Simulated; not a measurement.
## MgTl: moving Tl off its site

MgTl, Pm-3m, a = 3.635 Å (as given, not relaxed at this level: -0.2 GPa). The structure is a COD entry; whether it is the stable form wasn't checked. The program: r2SCAN, PAW, 500 eV, Γ-centred 14×14×14 mesh on 2 atoms, Gaussian smearing 0.15 eV; no spin polarisation.

```xyz
2
Lattice="3.6350 0.0000 0.0000 0.0000 3.6350 0.0000 0.0000 0.0000 3.6350" Properties=species:S:1:pos:R:3 pbc="T T T"
Mg    0.0000    0.0000    0.0000
Tl    1.8175    1.8175    1.8175
```

Atom 2 (Tl) moves by x along the unit vector (-0.577, -0.577, -0.577), with its periodic images; all else is held. y is the free energy of the cell over the start, F the force along the path summed over the moved atoms. Symmetry makes y even in x.

```tsv
x (Å)	y (meV)	F (eV/Å)
-0.1000	?	?
-0.0500	2.22	0.09
0.0000	0.00	0.00
0.0250	0.55	-0.04
0.0750	5.01	-0.13
0.0875	6.83	-0.16
```

Fit y = c2 x² + c4 x⁴ to the energies of the other rows, give the force constant, and predict energy and force of the missing row.

Least squares on the rows shown. y = 885.8 x² + 834.2 x⁴. The force constant is 2 c2 = 1.77 eV/Å² (for all images moving together, not for a lone atom). With two atoms in a cubic cell this is the optical mode at Γ (in a metal it hangs on mesh and smearing): ω = 521.5 √(2 c2/μ) = 149 cm⁻¹ for μ = 21.72 u. The force −dy/dx at the missing row is 0.18 eV/Å (computed 0.18). At x = -0.1000 the fit asked for gives 8.94 meV. The run gave 8.94 meV, the same to the digits shown.

Spin–orbit coupling is left out, which can shift energies with elements as heavy as these.

Run times: 6 of the runs behind this (r2SCAN single point; inputs of 2 atoms) took 18 to 52 s of wall time each (median 52 s), on one thread of Arm Neoverse V1. Launch command: `dft run input.yaml --threads 1 --pin off --max-ram 2560MiB --backend cpu --events-out ev --progress --plain --runs-dir out`. The hosts were shared, and the program was a development build.
